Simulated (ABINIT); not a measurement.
Runs of ABINIT 10.8.3 (patched build) on CrB2. Symmetry: P6/mmm, No. 191, hexagonal system. The conventional cell has a = 2.970 Å, b = 2.970 Å, c = 3.070 Å, α = 90.00°, β = 90.00°, γ = 120.00°. Cr (site symmetry 6/mmm) is surrounded by 12 B at 2.30 Å. B (site symmetry -6m2) has 3 B at 1.71 Å as nearest neighbours. 

| level | potentials or basis | k mesh | mesh quality | gap on the mesh (eV) | pressure (GPa) | moment (μB) |
| --- | --- | --- | --- | --- | --- | --- |
| PBEsol | JTH PAW PBE v2.0 | 8 × 8 × 7 | not flagged | none | (c) | 1.06 |
| PBE | JTH PAW PBE v2.0 | 8 × 8 × 7 | not flagged | none | -4.7 | 1.19 |
| PBE | JTH PAW PBE v2.0 | 4 × 4 × 4 | coarse | none | (a) | 1.45 |
| PBEsol | JTH PAW PBE v2.0 | 6 × 6 × 5 | coarse | none | -10.4 | (b) |
| LDA | JTH PAW LDA v2.0 | 6 × 6 × 5 | coarse | none | -16.3 | 1.23 |

Alike in all rows: task single point; spin collinear, ferromagnetic start; cell as given; cutoff (eV) 626; smearing fermi-dirac 0.05 eV.

Question: Fill in the values left out.

Answer: (a) -2.9; (b) 1.29; (c) -11.6.

Caveats: some runs use coarse meshes; a cell with one magnetic atom can't hold antiferromagnetic order, which such compounds often take; the atomic spheres overlap; the PAW data sets were made with another functional, which shifts forces and pressure a little (some runs); so large a pressure means that the cell lies far from this level's equilibrium, or that cutoff or potentials fall short (some runs).

A gap of «none» marks a metal or a gap under the smearing width.

Wall times with 3 atoms in the input: LDA single point, 25 s; PBE single point (2 runs), 54 to 62 s each; PBEsol single point (2 runs), 55 to 93 s each. They ran on one thread of Arm Neoverse V1. Launch command: `abinit run.abi > log 2>&1`. This isn't a like-for-like benchmark. The hosts were shared with other jobs.
